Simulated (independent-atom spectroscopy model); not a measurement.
Simulated ion backscattering from a thin film (Rutherford cross sections with L'Ecuyer screening, mean atomic weights, no energy loss or resonances); ideal resolution, and atoms about as light as the ion give no peak. Conditions: 0.3 MeV ¹H ions, scattering angle 120°.

**Question.** Which composition gives this spectrum?

```csv
energy (keV),relative intensity
292.9,85.8
295.7,100.0
```

In this model the signal per atom, relative to the largest, is 0.429 for the peak at 292.9, 1.00 for the peak at 295.7.

A. Pb₃I₄
B. Pb₂I
C. Pb₃I
D. PbI₂

**Answer.** D. Assignments: 292.9 I, 295.7 Pb. Intensity over signal per atom gives I 85.8/0.429 ≈ 200, Pb 100.0/1.00 ≈ 100, in the ratio 2 : 1.
